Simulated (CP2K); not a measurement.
A run of CP2K 2026.2 is set up as follows.

c_bands.inp

```
&GLOBAL
  PROJECT c_bands
  RUN_TYPE ENERGY
  PRINT_LEVEL LOW
&END GLOBAL
&FORCE_EVAL
  METHOD QS
  &DFT
    BASIS_SET_FILE_NAME BASIS_MOLOPT_UZH
    POTENTIAL_FILE_NAME POTENTIAL_UZH
    &MGRID
      CUTOFF 675
      REL_CUTOFF 60
      NGRIDS 5
    &END MGRID
    &QS
      METHOD GPW
      EPS_DEFAULT 1.0E-9
    &END QS
    &KPOINTS
      SCHEME MONKHORST-PACK 13 13 13
      GAMMA_CENTERED T
      SYMMETRY T
      SYMMETRY_BACKEND SPGLIB
    &END KPOINTS
    &SCF
      SCF_GUESS ATOMIC
      EPS_SCF 1.0E-6
      MAX_SCF 100
      ADDED_MOS 10
      CHOLESKY OFF
      EPS_EIGVAL 1.0E-7
      &DIAGONALIZATION ON
        ALGORITHM STANDARD
      &END DIAGONALIZATION
      &MIXING ON
        METHOD BROYDEN_MIXING
        ALPHA 0.4
        BETA 1.5
        NBUFFER 8
      &END MIXING
      &SMEAR ON
        METHOD FERMI_DIRAC
        ELECTRONIC_TEMPERATURE 116.05
      &END SMEAR
    &END SCF
    &XC
      &XC_FUNCTIONAL
        &MGGA_X_TB09
        &END MGGA_X_TB09
        &LDA_C_PW
        &END LDA_C_PW
      &END XC_FUNCTIONAL
    &END XC
    &PRINT
      &KPOINTS ON
      &END KPOINTS
      &MULLIKEN ON
      &END MULLIKEN
      &MO ON
        ENERGIES T
        OCCUPATION_NUMBERS T
        &EACH
          QS_SCF 0
        &END EACH
        ADD_LAST NUMERIC
      &END MO
      &BAND_STRUCTURE
        FILE_NAME bands.bs
        ADDED_MOS 4
        &KPOINT_SET
          UNITS B_VECTOR
          NPOINTS 8
          SPECIAL_POINT GAMMA 0.00000000 0.00000000 0.00000000
          SPECIAL_POINT X 0.50000000 0.00000000 0.50000000
          SPECIAL_POINT W 0.50000000 0.25000000 0.75000000
          SPECIAL_POINT K 0.37500000 0.37500000 0.75000000
          SPECIAL_POINT GAMMA 0.00000000 0.00000000 0.00000000
          SPECIAL_POINT L 0.50000000 0.50000000 0.50000000
          SPECIAL_POINT U 0.62500000 0.25000000 0.62500000
          SPECIAL_POINT W 0.50000000 0.25000000 0.75000000
          SPECIAL_POINT L 0.50000000 0.50000000 0.50000000
          SPECIAL_POINT K 0.37500000 0.37500000 0.75000000
        &END KPOINT_SET
        &KPOINT_SET
          UNITS B_VECTOR
          NPOINTS 8
          SPECIAL_POINT U 0.62500000 0.25000000 0.62500000
          SPECIAL_POINT X 0.50000000 0.00000000 0.50000000
        &END KPOINT_SET
      &END BAND_STRUCTURE
    &END PRINT
  &END DFT
  &SUBSYS
    &CELL
      A 2.5220660407 0.0000000000 0.0000000000
      B 1.2610330204 2.1841732613 0.0000000000
      C 1.2610330204 0.7280577538 2.0592582991
      PERIODIC XYZ
    &END CELL
    &COORD
      C   3.7830990611 2.1841732613 1.5444437243
      C   2.5220660407 1.4561155075 1.0296291496
    &END COORD
    &KIND C
      BASIS_SET TZVP-MOLOPT-PBE-GTH-q4
      POTENTIAL GTH-PBE-q4
    &END KIND
    &PRINT
      &ATOMIC_COORDINATES ON
      &END ATOMIC_COORDINATES
      &CELL ON
      &END CELL
      &SYMMETRY ON
      &END SYMMETRY
    &END PRINT
  &END SUBSYS
  &PRINT
    &FORCES ON
    &END FORCES
  &END PRINT
&END FORCE_EVAL
```

Potentials or basis: POTENTIAL_UZH C GTH-PBE-q4; TZVP-MOLOPT-PBE-GTH basis.

Launch:

```sh
$ OMP_NUM_THREADS=1 cp2k.psmp -i c_bands.inp -o c_bands.out
```

Question: What does it give for the band gap along the path?

Answer: 4.52 eV, indirect (least direct gap 6.11 eV).

Question: What does it give for the band gap on the k mesh?

Answer: 4.53 eV, indirect (least direct gap 6.11 eV).

Levels at the corners of the path, in eV from the valence-band top:
```tsv
point	band 2	band 3	band 4	band 5	band 6	band 7
Γ	0.00	0.00	0.00	6.11	6.11	6.11
X	-13.35	-6.53	-6.53	5.16	5.16	18.69
W	-12.56	-8.63	-8.63	11.29	11.29	13.65
K	-12.28	-9.65	-5.56	6.04	11.63	15.93
Γ	0.00	0.00	0.00	6.11	6.11	6.11
L	-13.87	-2.89	-2.89	9.24	9.24	9.30
U	-12.28	-9.65	-5.56	6.04	11.63	15.93
W	-12.56	-8.63	-8.63	11.29	11.29	13.65
L	-13.87	-2.89	-2.89	9.24	9.24	9.30
K	-12.28	-9.65	-5.56	6.04	11.63	15.93
U	-12.28	-9.65	-5.56	6.04	11.63	15.93
X	-13.35	-6.53	-6.53	5.16	5.16	18.69
```

Caveat: this is a model potential without an energy functional, so only levels have meaning; the basis of atomic orbitals isn't converged, which shifts pressures, moduli and gaps.

Cost: the TB-mBJ band structure behind this (2 atoms in its input) took 97 s on one thread of Arm Neoverse V1. The host was shared, so the time is rough.
